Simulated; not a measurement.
**Cost of a DFT run on Y₁₁InF₃₆**

```yaml
crystal:
  lattice:
    - [6.7593371738, 0.0, 0.0]
    - [-6.7593371738, 11.7075154105, 0.0]
    - [0.0, 0.0, 6.9443200904]
  atoms:
    - { symbol: In, position: [0.65451276, 0.0, 0.75] }
    - { symbol: "Y", position: [0.65451276, 0.5, 0.75] }
    - { symbol: "Y", position: [0.34548724, 0.17274362, 0.75] }
    - { symbol: "Y", position: [0.34548724, 0.67274362, 0.75] }
    - { symbol: "Y", position: [0.0, 0.32725638, 0.75] }
    - { symbol: "Y", position: [0.0, 0.82725638, 0.75] }
    - { symbol: "Y", position: [0.65451276, 0.32725638, 0.25] }
    - { symbol: "Y", position: [0.65451276, 0.82725638, 0.25] }
    - { symbol: "Y", position: [0.0, 0.17274362, 0.25] }
    - { symbol: "Y", position: [0.0, 0.67274362, 0.25] }
    - { symbol: "Y", position: [0.34548724, 0.0, 0.25] }
    - { symbol: "Y", position: [0.34548724, 0.5, 0.25] }
    - { symbol: F, position: [0.30687635, 0.466580035, 0.92111564] }
    - { symbol: F, position: [0.30687635, 0.966580035, 0.92111564] }
    - { symbol: F, position: [0.62628372, 0.346561825, 0.92111564] }
    - { symbol: F, position: [0.62628372, 0.846561825, 0.92111564] }
    - { symbol: F, position: [0.06683993, 0.18685814, 0.92111564] }
    - { symbol: F, position: [0.06683993, 0.68685814, 0.92111564] }
    - { symbol: F, position: [0.30687635, 0.18685814, 0.42111564] }
    - { symbol: F, position: [0.30687635, 0.68685814, 0.42111564] }
    - { symbol: F, position: [0.06683993, 0.346561825, 0.42111564] }
    - { symbol: F, position: [0.06683993, 0.846561825, 0.42111564] }
    - { symbol: F, position: [0.62628372, 0.466580035, 0.42111564] }
    - { symbol: F, position: [0.62628372, 0.966580035, 0.42111564] }
    - { symbol: F, position: [0.69312365, 0.033419965, 0.07888436] }
    - { symbol: F, position: [0.69312365, 0.533419965, 0.07888436] }
    - { symbol: F, position: [0.37371628, 0.153438175, 0.07888436] }
    - { symbol: F, position: [0.37371628, 0.653438175, 0.07888436] }
    - { symbol: F, position: [0.93316007, 0.31314186, 0.07888436] }
    - { symbol: F, position: [0.93316007, 0.81314186, 0.07888436] }
    - { symbol: F, position: [0.69312365, 0.31314186, 0.57888436] }
    - { symbol: F, position: [0.69312365, 0.81314186, 0.57888436] }
    - { symbol: F, position: [0.93316007, 0.153438175, 0.57888436] }
    - { symbol: F, position: [0.93316007, 0.653438175, 0.57888436] }
    - { symbol: F, position: [0.37371628, 0.033419965, 0.57888436] }
    - { symbol: F, position: [0.37371628, 0.533419965, 0.57888436] }
    - { symbol: F, position: [0.6666666667, 0.1666666667, 0.81798754] }
    - { symbol: F, position: [0.6666666667, 0.6666666667, 0.81798754] }
    - { symbol: F, position: [0.6666666667, 0.1666666667, 0.31798754] }
    - { symbol: F, position: [0.6666666667, 0.6666666667, 0.31798754] }
    - { symbol: F, position: [0.3333333333, 0.3333333333, 0.18201246] }
    - { symbol: F, position: [0.3333333333, 0.8333333333, 0.18201246] }
    - { symbol: F, position: [0.3333333333, 0.3333333333, 0.68201246] }
    - { symbol: F, position: [0.3333333333, 0.8333333333, 0.68201246] }
    - { symbol: F, position: [0.0, 0.0, 0.75] }
    - { symbol: F, position: [0.0, 0.5, 0.75] }
    - { symbol: F, position: [0.0, 0.0, 0.25] }
    - { symbol: F, position: [0.0, 0.5, 0.25] }
kpoints:
  mp_grid: { grid: [3, 3, 3] }
scf:
  occupations: { method: fermi_dirac, width: 0.01 }
hamiltonian:
  xc: pbe
  pseudopotentials: { kind: paw }
output:
  forces: true
  stress: true
  populations: true
  efg: { quadrupole_moments_barn: { In: 0.772 }, contact_densities: true }
  write_density: true
  write_potential: true
  elf: true
  volumetric_format: npy
relax:
  f_tol: 0.03
  max_steps: 40
```

```sh
dft run input.yaml --threads 4 --pin off --max-ram 8192MiB --backend cpu --events-out ev --progress --plain --runs-dir out
```

It runs on 4 threads of Intel Xeon 6975P-C (Granite Rapids) (x86_64; 44 cores open to the job, memory cap 8.0 GiB, no GPU), a shared host with a load of 0.8 a core.

Q: Estimate the wall time and the peak memory.

A: About 3 min of wall time (11 min of CPU time) and 3.6 GiB. The run holds 386 valence electrons in 241 bands, about 10759 plane waves a k-point and 10 irreducible k-points, and took 35 SCF iterations, over 6 ionic steps. Times on a shared host vary by tens of per cent.
